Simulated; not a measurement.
# YP: a single-point run

The task is a single-point run on YP. The structure is shown as the input types it.

Program: an electronic-structure code. Level of theory: density functional or hybrid calculation with the settings of its input, plane waves (as first typed). These are calculated values, not measurements.

8 further runs of the same task are left out: 2 for a known fault of the program, 6 that didn't finish.

## 1. The starting structure

Symmetry: Fm-3m, No. 225, cubic system. Conventional cell: a = 5.684 Å, b = 5.684 Å, c = 5.684 Å, α = 90.00°, β = 90.00°, γ = 90.00°. Y (site symmetry m-3m) is surrounded by 6 P at 2.84 Å. P (site symmetry m-3m) has 6 Y at 2.84 Å as nearest neighbours.

Coordinates:

```
CELL_PARAMETERS angstrom
0.00000 2.84200 2.84200
2.84200 0.00000 2.84200
2.84200 2.84200 0.00000
ATOMIC_POSITIONS crystal
Y 0.50000 0.50000 0.50000
P 0.00000 0.00000 0.00000
```

## 2. The run

input.yaml reads:

```yaml
crystal:
  lattice:
    - [0.0, 2.8419961692, 2.8419961692]
    - [2.8419961692, 0.0, 2.8419961692]
    - [2.8419961692, 2.8419961692, 0.0]
  atoms:
    - { symbol: "Y", position: [0.5, 0.5, 0.5] }
    - { symbol: P, position: [0.0, 0.0, 0.0] }
kpoints:
  mp_grid: { grid: [6, 6, 6] }
hamiltonian:
  xc: pbesol
scf:
  occupations: { method: fermi_dirac, width: 0.02 }
  n_extra_bands: 4
  max_iter: 79
output:
  forces: true
  stress: true
  eigenvalues: true
basis:
  ecutrho_ratio: 2
```

Command:

```console
$ dft run input.yaml --threads 4 --pin off --max-ram 3686MiB --backend cpu --events-out ev --progress --plain --runs-dir out
```

Standard output:

```text
Warning: basis.ecutrho_ratio = 2 (ecutrho = 840 eV) is below the records' recommended 1680 eV
settings of this run that can trade accuracy for cost: basis.ecutrho_ratio < 4. Do not mix this run's numbers with those of runs without the same settings; the input reference describes each key
Warning: RAYON_NUM_THREADS=4 ignored (pool sized by the plan → 4); use --threads N
scf.n_extra_bands = 4 over 8 filled bands (N_el = 16.0): the run solves 12 bands
Engine: dft, aarch64-unknown-linux-gnu
Pseudopotentials: kind: paw
Pseudopotential: Y, paw, valence charge 11, recommended cutoff 420 eV (normal), Y.paw
Pseudopotential: P, paw, valence charge 5, recommended cutoff 420 eV (normal), P.paw
Functional definition: PBEsol
  exchange = pbesol_x
  correlation = pbesol_c
Crystal: 2 atoms, lattice volume = 45.909 Å³
Basis set: ecut = 420 eV, 893 PW (Γ), exchange–correlation on 48×48×48 points (8 copies of the dense FFT grid, shifted against one another)
Bands: 12, of which v1, the nominal top of the filled ones, is band 8 counted from 1 (7 counted from 0)
Symmetry: 48 space group operations
Space group: Fm-3m (ITA 225), of the structure as read, at distance tolerance 3.6e-5 Å
k-points: 16 of 216
Non-local potential: Y, projectors of the file, l = 0: 3, l = 1: 2, l = 2: 2, l = 3: 1
Non-local potential: P, projectors of the file, l = 0: 2, l = 1: 2, l = 2: 2
PAW form: soft (Blöchl's): semilocal exchange-correlation on the pseudo side does not see the compensation charge
PAW frozen core: Y, regenerated for the run's functional, and the local potential with it (the file was generated under x = pbe(κ = 0.804, μ = 0.2195149727645171), c = pbe(β = 0.06672455060314922))
PAW frozen core: P, regenerated for the run's functional, and the local potential with it (the file was generated under x = pbe(κ = 0.804, μ = 0.2195149727645171), c = pbe(β = 0.06672455060314922))
PAW one-centre angular grid: Y, 590 points (default); XC on 64 Gauss nodes
PAW one-centre angular grid: P, 110 points (default); XC on 64 Gauss nodes
Initial density: superposition of atomic densities (neutral atoms: chi_scale 0, normalization atom), corrected by the library's trained network
Initial wavefunctions: pseudopotential atomic-orbital guess
Functional: x = pbesol(κ = 0.804, μ = 0.12345679012345678), c = pbesol(β = 0.046)
SCF iter   1: F=—  HF=-4538.461174 eV  |F-HF|=—  |Δ(HF+E_count)|=         —  Δρ=3.20e-3  dr2=7.58e-3  ethr=1.77e-3  ⟨swp⟩=6.4  Hψ=1187  notcnv=0
preconditioner: auto → none  [insulator: Δε(μ)=0.168 eV  Ē_g=7.360 eV  σ=0.020 eV  W_gap=0.97  n_scr=14 (ndim 8)  ℏωp=15.5 eV  f_vac=0.000  D(μ)=0.11/eV (n_scr^D=0)  ε∞_Penn≈5.4]
SCF iter   2: F=—  HF=-4538.458272 eV  |F-HF|=—  |Δ(HF+E_count)|=   2.90e-3  Δρ=1.22e-3  dr2=7.51e-4  ethr=4.74e-5  ⟨swp⟩=2.9  Hψ=473  notcnv=0  defer=1
SCF iter   3: F=—  HF=-4538.458077 eV  |F-HF|=—  |Δ(HF+E_count)|=   1.96e-4  Δρ=5.77e-4  dr2=8.20e-5  ethr=4.69e-6  ⟨swp⟩=2.2  Hψ=261  notcnv=0  defer=1
SCF iter   4: F=—  HF=-4538.458078 eV  |F-HF|=—  |Δ(HF+E_count)|=   1.41e-6  Δρ=1.39e-4  dr2=3.86e-6  ethr=5.13e-7  ⟨swp⟩=2.1  Hψ=242  notcnv=0  defer=1
iter 5 did not close the SCF: its close was put off for the readings that it lacked (scf_convergence_deferred on its scf_iter line)
SCF iter   5: F=-4538.458079 eV  HF=-4538.458079 eV  |F-HF|=6.82e-9  |Δ(HF+E_count)|=   7.51e-7  Δρ=1.19e-5  dr2=3.65e-8  ethr=2.41e-8  ⟨swp⟩=2.1  Hψ=308  notcnv=0  defer=1
SCF iter   6: F=-4538.458079 eV  HF=-4538.458079 eV  |F-HF|=1.45e-9  |Δ(HF+E_count)|=   1.14e-8  Δρ=1.54e-6  dr2=1.66e-9  ethr=2.28e-10  ⟨swp⟩=4.1  Hψ=966  notcnv=0
SCF 1 converged in 6 iterations: F = -4538.458079 eV  dr2 = 1.66e-9
SCF converged after 6 iterations
Free energy (F): -4538.458079 eV
Harris-Foulkes:  -4538.458079 eV  (|F-HF|=1.45e-9)
Internal energy: -4538.457982 eV  (E = F + TS)
E sigma→0 (E₀):  -4538.458030 eV
Entropy (-TS):   -0.000098 eV (-0.049 meV/atom)
Fermi energy:    9.011321 eV
--- Per-component energies (eV) ---
  E_band       = -99.337709
  E_kinetic    = 375.206747
  E_local      = -638.694535  (includes V_loc(G=0)·N_el)
  E_nonlocal   = 85.295019
  E_hartree    = 200.683719
  E_xc         = -233.893479
  E_vxc        = -260.395145  (∫ρ·V_xc dr)
  E_paw        = -3327.506570  (= ΣΔE_a)
  E_vpaw       = -62.117690  (= ΣTr[D̂ρ^β])
  E_aug_tail   = -0.000048  (compensation charges beyond the density's cutoff)
  E_ewald      = -999.743704
  E_core_change = 0.194869  (= ΣΔE_core)
  E_smearing   = -0.000098  (= −TS)
  E_closure    = 0.000000  (closes the sum)
  Σ components = -4538.458079   (vs F -4538.458079, Δ=0.00e0)
--- Forces (eV/Å), atoms counted from 1 ---
  atom   1  Y      0.00000000     0.00000000     0.00000000
  atom   2  P     -0.00000000    -0.00000000    -0.00000000
  max |Σ_I F_I| component: 8.96e-25 eV/Å
--- Stress (GPa, compression-positive) ---
       -3.429990      -0.000000       0.000000
        0.000000      -3.429990       0.000000
        0.000000       0.000000      -3.429990
  P = ⅓ Tr σ = -3.4300 GPa (-34.300 kbar)
--- Band table (eV; the first three rows and the last of 16) ---
  k-point 0: bands = ["-32.7656", "-12.7193", "-12.7193", "-12.7193", "-1.0976", "9.6389", "9.6389", "9.6389", "10.6877", "10.6877", "10.6877", "11.4168"]
  k-point 1: bands = ["-32.7614", "-12.7858", "-12.7256", "-12.7256", "-0.7668", "7.9096", "8.5788", "8.5788", "11.1904", "11.1904", "11.2070", "12.9278"]
  k-point 2: bands = ["-32.7529", "-12.9146", "-12.7381", "-12.7381", "0.0208", "5.8966", "7.5845", "7.5845", "11.8800", "12.3510", "12.3510", "15.3329"]
  k-point 15: bands = ["-32.7433", "-12.8976", "-12.8344", "-12.8101", "0.1591", "6.7317", "7.2998", "7.3093", "10.8284", "13.1184", "13.2565", "14.1691"]
settings of this run that can trade accuracy for cost: basis.ecutrho_ratio < 4. Do not mix this run's numbers with those of runs without the same settings; the input reference describes each key
```

It took 0.4 s on 4 threads of an Arm CPU, shared host; peak memory 0.28 GiB.

## 3. A second look at the input

The run converged and reported no error, with warnings (cutoff below recommended). Its log warns: «basis.ecutrho_ratio = 2 (ecutrho = 840 eV) is below the records' recommended 1680 eV»

Look at the input: basis.ecutrho_ratio is 2. The grid or cutoff for the density and potential is too coarse for the wavefunction basis: a density holds Fourier components up to twice the waves' wavevector.

The test: delete basis.ecutrho_ratio (the default then holds).

## 4. A check with that setting changed

Other changes include scf.max_iter, output requests.

Changes to input.yaml since step 2:

```diff
@@ -15,3 +15,2 @@
   n_extra_bands: 4
-  max_iter: 79
 output:
@@ -20,3 +19,5 @@
   eigenvalues: true
-basis:
-  ecutrho_ratio: 2
+  write_density: true
+  write_potential: true
+  elf: true
+  volumetric_format: npy
```

Command:

```console
$ dft run input.yaml --threads 4 --pin off --max-ram 3686MiB --backend cpu --events-out ev --progress --plain --runs-dir out
```

Excerpt of the output:

```text
[...]
Basis set: ecut = 420 eV, 893 PW (Γ), exchange–correlation on 54×54×54 points (8 copies of the dense FFT grid, shifted against one another)
[...]
k-points: 16 of 216
[...]
SCF iter   1: F=—  HF=-4538.461299 eV  |F-HF|=—  |Δ(HF+E_count)|=         —  Δρ=3.13e-3  dr2=7.13e-3  ethr=1.77e-3  ⟨swp⟩=6.4  Hψ=1193  notcnv=0
preconditioner: auto → none  [insulator: Δε(μ)=0.168 eV  Ē_g=7.360 eV  σ=0.020 eV  W_gap=0.97  n_scr=14 (ndim 8)  ℏωp=15.5 eV  f_vac=0.000  D(μ)=0.11/eV (n_scr^D=0)  ε∞_Penn≈5.4]
SCF iter   2: F=—  HF=-4538.457993 eV  |F-HF|=—  |Δ(HF+E_count)|=   3.31e-3  Δρ=1.16e-3  dr2=5.98e-4  ethr=4.46e-5  ⟨swp⟩=2.9  Hψ=472  notcnv=0  defer=1
[...]
SCF iter   5: F=-4538.457857 eV  HF=-4538.457857 eV  |F-HF|=1.69e-8  |Δ(HF+E_count)|=   6.51e-7  Δρ=1.61e-5  dr2=5.13e-8  ethr=3.08e-8  ⟨swp⟩=2.1  Hψ=313  notcnv=0  defer=1
SCF iter   6: F=-4538.457857 eV  HF=-4538.457857 eV  |F-HF|=2.87e-10  |Δ(HF+E_count)|=   1.87e-8  Δρ=1.80e-6  dr2=6.75e-10  ethr=3.21e-10  ⟨swp⟩=6.8  Hψ=1336  notcnv=0
[...]
SCF converged after 6 iterations
Free energy (F): -4538.457857 eV
[...]
E sigma→0 (E₀):  -4538.457808 eV
[...]
Fermi energy:    9.011334 eV
[...]
  P = ⅓ Tr σ = -3.4334 GPa (-34.334 kbar)
[...]
```

Run time: 0.4 s. Hardware: 4 threads of an Arm CPU, shared host; peak memory 0.29 GiB.

Axes a, b and c in the maps are those of this run's conventional cell (a, b, c = 5.684, 5.684, 5.684 Å).

Density in a lattice plane of the grid's cell (edges 5.68 and 5.68 Å, at 0.000 of the third edge), which holds Y and P.

Values in e/Å³, 12 rows by 12 columns:
```
0.52 0.67 0.42 0.20 0.42 2.13 3.30 2.13 0.42 0.20 0.42 0.67
0.54 0.42 0.22 0.12 0.13 0.42 0.74 0.42 0.13 0.12 0.22 0.42
0.27 0.20 0.12 0.09 0.12 0.20 0.27 0.20 0.12 0.09 0.12 0.20
0.74 0.42 0.13 0.12 0.22 0.42 0.54 0.42 0.22 0.12 0.13 0.42
3.30 2.13 0.42 0.20 0.42 0.67 0.52 0.67 0.42 0.20 0.42 2.13
3.15 3.30 0.74 0.27 0.54 0.52 0.03 0.52 0.54 0.27 0.74 3.30
3.30 2.13 0.42 0.20 0.42 0.67 0.52 0.67 0.42 0.20 0.42 2.13
0.74 0.42 0.13 0.12 0.22 0.42 0.54 0.42 0.22 0.12 0.13 0.42
0.27 0.20 0.12 0.09 0.12 0.20 0.27 0.20 0.12 0.09 0.12 0.20
0.54 0.42 0.22 0.12 0.13 0.42 0.74 0.42 0.13 0.12 0.22 0.42
0.52 0.67 0.42 0.20 0.42 2.13 3.30 2.13 0.42 0.20 0.42 0.67
0.03 0.52 0.54 0.27 0.74 3.30 3.15 3.30 0.74 0.27 0.54 0.52
```
Columns run along the first of these edges and rows up along the second, over one cell in 12 and 12 even steps from the bottom left corner. Atoms in the plane (fractional): Y at (0.00, 0.50), Y at (0.50, 0.00), P at (0.00, 0.00), P at (0.50, 0.50).

ELF in the same plane.

Ten even steps from ' ' (0.01) to '@' (0.86):
```
  ..++@@@@%%--::++@@@@%%##%%@@@@++::--%%@@@@++..
**##@@@@@@##--..::##@@@@@@@@@@##::..--##@@@@@@##
@@@@@@@@%%**--..  --++##%%##++--  ..--**%%@@@@@@
%%%%%%##**==::..    ..::::::..    ..::==**##%%%%
====----::::::::::----======----::::::::::----==
::::..    ..::==**##%%%%%%%%%%##**==::..    ..::
%%##++--  ..--**%%@@@@@@@@@@@@@@%%**--..  --++##
@@@@@@##::..--##@@@@@@##**##@@@@@@##--..::##@@@@
##%%@@@@++::--%%@@@@++..  ..++@@@@%%--::++@@@@%%
--**@@@@##::==%%@@%%--      --%%@@%%==::##@@@@**
##%%@@@@++::--%%@@@@++..  ..++@@@@%%--::++@@@@%%
@@@@@@##::..--##@@@@@@##**##@@@@@@##--..::##@@@@
%%##++--  ..--**%%@@@@@@@@@@@@@@%%**--..  --++##
::::..    ..::==**##%%%%%%%%%%##**==::..    ..::
====----::::::::::----======----::::::::::----==
%%%%%%##**==::..    ..::::::..    ..::==**##%%%%
@@@@@@@@%%**--..  --++##%%##++--  ..--**%%@@@@@@
**##@@@@@@##--..::##@@@@@@@@@@##::..--##@@@@@@##
  ..++@@@@%%--::++@@@@%%##%%@@@@++::--%%@@@@++..
    --%%@@%%==::##@@@@**--**@@@@##::==%%@@%%--  
```
Columns run along the first of these edges and rows up along the second, over one cell in 24 and 20 even steps from the bottom left corner. Atoms in the plane (fractional): Y at (0.00, 0.50), Y at (0.50, 0.00), P at (0.00, 0.00), P at (0.50, 0.50).

Both are smooth fields of the valence electrons: close to the nuclei they are not physical.

Maxima of ELF outside the ion cores: 0.84 in the shell around P, 0.9 Å from P.

```tsv
run	ending	energy change	pressure (GPa)	gap (eV)	force (eV/Å)	cycles	time
first try	converged	-0.1 meV/atom	-3.4	0.00	0.00	6	0.4 s
second try	converged	0	-3.4	0.00	0.00	6	0.4 s
```

## 5. Outcome

| quantity | value |
| --- | --- |
| first try | converged, 6 SCF cycles |
| setting under test | ecutrho_ratio 2 |
| second try | converged, 6 SCF cycles |
| energy (zero set by the potentials) | -4538.4579 eV |
| pressure | -3.43 GPa |
| gap on the mesh | none (metal on this mesh) |
| largest force | 0.000 eV/Å |

**Reading.** Both runs end at the same energy: the doubtful setting did not spoil the result here.
